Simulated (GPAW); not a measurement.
Runs of GPAW 26.7.0 on Ti. The structure is cubic, space group Im-3m (No. 229). Conventional cell: a = 3.282 Å, b = 3.282 Å, c = 3.282 Å, α = 90.00°, β = 90.00°, γ = 90.00°. Ti (site symmetry m-3m) has 8 Ti at 2.84 Å as nearest neighbours. This isn't the form of Ti at room conditions, which is hcp.

```tsv
task	level	potentials or basis	cell	smearing	band path	band points	optimizer	fmax	max steps	gap on the mesh (eV)	pressure (GPa)	relaxed volume (Å³/atom)
single point	PBE	GPAW PAW data sets (gpaw-data 1.2.1), pw	as given	gaussian 0.023 eV	-	-	-	-	-	none	-3.4	-
single point	PBE	GPAW PAW data sets (gpaw-data 1.2.1), pw	as given	gaussian 0.02 eV	-	-	-	-	-	none	-3.4	-
band structure	PBE	GPAW PAW data sets (gpaw-data 1.2.1), pw	as given	fermi-dirac 0.05 eV	GHNGPH,PN	60	-	-	-	-	-3.0	-
band structure	PBEsol	PAW data sets generated in the run's folder for this functional, pw	as given	fermi-dirac 0.05 eV	GHNGPH,PN	100	-	-	-	-	-7.2	-
relaxation of cell and atoms	PBE+D3(BJ)	GPAW PAW data sets (gpaw-data 1.2.1), pw	relaxed	fermi-dirac 0.05 eV	-	-	LBFGS	0.01 eV/Å	60	none	0.0	(b)
relaxation of cell and atoms	RPBE+D4	the program's PAW data sets (release 1.2.1) made for this functional, pw	relaxed	fermi-dirac 0.05 eV	-	-	LBFGS	0.05 eV/Å	40	none	0.0	(a)
single point	PBE	GPAW PAW data sets (gpaw-data 1.2.1), pw	as given	gaussian 0.012 eV	-	-	-	-	-	none	-3.4	-
relaxation of cell and atoms	PBEsol+D4	PAW data sets generated in the run's folder for this functional, pw	relaxed	fermi-dirac 0.05 eV	-	-	BFGS	0.01 eV/Å	60	none	0.0	16.30
```

Alike in all rows: no spin polarisation; k mesh 11 × 11 × 11; cutoff (eV) 600.

Fill in the values left out.

(a) 17.15; (b) 16.22.

Caveats: the real-space grid changes only in steps as the cell moves (some runs); pairwise dispersion overbinds metals, which lowers pressure and volume (some runs).

A gap of «none» marks a metal or a gap under the smearing width.

Wall-clock times: PBE single point (3 runs), 13 to 14 s each; PBE band structure, 20 s; PBEsol band structure, 26 s; RPBE+D4 cell relaxation, 27 s; PBE+D3(BJ) cell relaxation, 30 s; PBEsol+D4 cell relaxation, 35 s. They ran on one thread of Arm Neoverse V1. This isn't a like-for-like benchmark. The hosts were shared with other jobs, which can slow a run.
